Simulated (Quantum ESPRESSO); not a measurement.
**TiSi: band structure with PBE**

The system is TiSi.

```
Ti Si
1.0
     1.81618   -2.11762    0.00000
     1.81618    2.11762    0.00000
     0.00000    0.00000    3.80393
Ti Si
1 1
Direct
  0.50000 0.50000 0.00000
  0.00000 0.00000 0.50000
```

The cell comes from a database or a generator and needn't be the stable form of this composition.

```
Program             : Quantum ESPRESSO 7.5
Task                : band structure
Functional          : PBE
Potentials or basis : PseudoDojo 0.4 FR PBE standard
Cutoff              : 1143 eV
Density cutoff      : 4572 eV
k mesh              : 10 × 10 × 7
Occupations         : fermi-dirac, width 0.05 eV
Spin                : no spin polarisation
Mixing beta         : 0.5
Most SCF iterations : 120
SCF threshold       : 4e-10 Ry
```

| Quantity | Value |
| --- | --- |
| Pressure | 0.1 GPa |
| Band gap on the k mesh | none (metal or under the smearing width) |

Stress tensor (GPa, compression positive):
```
-0.24  0.00  0.00
 0.00  0.00  0.00
 0.00  0.00  0.58
```

Levels at the corners of the path, in eV from the Fermi level:
| point | band 6 | band 7 | band 8 | band 9 | band 10 | band 11 |
| --- | --- | --- | --- | --- | --- | --- |
| Γ | -2.37 | -1.64 | -1.10 | 1.69 | 2.37 | 2.94 |
| X | -3.60 | -2.79 | -0.69 | -0.69 | -0.13 | 3.34 |
| S | -6.29 | -2.82 | -0.80 | 1.70 | 2.36 | 4.26 |
| R | -4.77 | -2.59 | -1.68 | 1.43 | 1.86 | 1.88 |
| A | -4.64 | -3.65 | -1.95 | 2.06 | 2.12 | 2.55 |
| Z | -6.45 | -0.80 | 0.61 | 0.64 | 1.72 | 3.02 |
| Γ | -2.37 | -1.64 | -1.10 | 1.69 | 2.37 | 2.94 |
| Y | -3.72 | -1.49 | -1.22 | -0.81 | -0.28 | 2.88 |
| X1 | -3.60 | -2.79 | -0.69 | -0.69 | -0.13 | 3.34 |
| A1 | -4.64 | -3.65 | -1.95 | 2.06 | 2.12 | 2.55 |
| T | -3.78 | -3.33 | -3.11 | 2.17 | 2.62 | 2.71 |
| Y | -3.72 | -1.49 | -1.22 | -0.81 | -0.28 | 2.88 |
| Z | -6.45 | -0.80 | 0.61 | 0.64 | 1.72 | 3.02 |
| T | -3.78 | -3.33 | -3.11 | 2.17 | 2.62 | 2.71 |

It took 52 s on 1 thread of Arm Neoverse V2 (shared host), peak memory 0.11 GiB.

Caveat: fully relativistic files were averaged, which shifts levels by up to tenths of an eV against scalar-relativistic files.
